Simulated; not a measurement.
Before relaxation, (101) slab as cut from the bulk (BW2, I4/mcm (No. 140)):

```yaml
crystal:
  lattice:
    - [4.61573, 0.00000, 0.00000]
    - [1.24292, 4.44523, 0.00000]
    - [0.00000, 0.00000, 24.66739]
  atoms:
    - { symbol: W, position: [0.55592, 0.21566, 0.30405] }
    - { symbol: B, position: [0.68177, 0.68177, 0.31581] }
    - { symbol: W, position: [0.14788, 0.80763, 0.32758] }
    - { symbol: W, position: [0.00351, 0.34377, 0.37772] }
    - { symbol: B, position: [0.46962, 0.46962, 0.38949] }
    - { symbol: W, position: [0.59547, 0.93573, 0.40126] }
    - { symbol: W, position: [0.13162, 0.79136, 0.45139] }
    - { symbol: B, position: [0.25747, 0.25747, 0.46316] }
    - { symbol: W, position: [0.72358, 0.38332, 0.47493] }
    - { symbol: W, position: [0.57921, 0.91946, 0.52507] }
    - { symbol: B, position: [0.04532, 0.04532, 0.53684] }
    - { symbol: W, position: [0.17117, 0.51143, 0.54861] }
    - { symbol: W, position: [0.70731, 0.36706, 0.59874] }
    - { symbol: B, position: [0.83317, 0.83317, 0.61051] }
    - { symbol: W, position: [0.29928, 0.95902, 0.62228] }
    - { symbol: W, position: [0.15490, 0.49516, 0.67242] }
    - { symbol: B, position: [0.62101, 0.62101, 0.68419] }
    - { symbol: W, position: [0.74687, 0.08712, 0.69595] }
```

Level of theory: DFT PBE, scalar-relativistic, plane waves, PAW. Cutoff 420 eV; k points 8×8×1 on the computed 18-atom cell (Γ-centred); Gaussian smearing, width 0.10 eV; no spin polarisation. The cell repeats along c with a dipole correction in the vacuum.

All atoms are free. The cell is fixed. Force threshold 0.02 eV/Å.

```csv
step,E − E_final (eV),largest force (eV/Å)
1,0.711,2.400
2,0.174,1.049
3,0.059,0.163
4,0.042,0.110
5,0.038,0.064
6,0.033,0.078
7,0.021,0.167
8,0.006,0.102
9,0.005,0.120
10,0.002,0.053
11,0.001,0.054
12,0.000,0.008
13,0.000,0.008
```

**Question.** What is the final structure?

**Answer.** 
```xyz
18
Lattice="4.6157 0.0000 0.0000 1.2429 4.4452 0.0000 0.0000 0.0000 24.6674" Properties=species:S:1:pos:R:3 pbc="T T T"
W     2.8058    0.9010    7.7031
B     4.0173    3.0682    7.7465
W     1.7234    3.4973    8.1253
W     0.3726    1.4931    9.2190
B     2.6545    2.0435    9.7330
W     3.9068    4.1249    9.9263
W     1.5864    3.5503   11.1579
B     1.5455    1.1939   11.3174
W     3.8533    1.6868   11.7207
W     3.7792    4.1044   12.9467
B     0.2284    0.1520   13.3500
W     1.4304    2.2409   13.5094
W     3.7258    1.6663   14.7411
B     4.9781    3.7477   14.9343
W     2.6443    4.2981   15.4484
W     1.2935    2.2939   16.5421
B     3.6153    2.7230   16.9209
W     3.5838    0.4449   16.9643
```

Spin-orbit coupling is left out, which matters for the bands of heavy elements.

Wall-clock times: PBE cell relaxation (6 atoms), 30 s; PBE relaxation (18 atoms), 19 min. They ran on 4 threads of Arm Neoverse V1. Launch command: `dft run input.yaml --threads 4 --pin off --max-ram 10240MiB --backend cpu --events-out ev --progress --plain --runs-dir out`. This isn't a like-for-like benchmark. The hosts were shared, so the times are rough. The program was a development build.
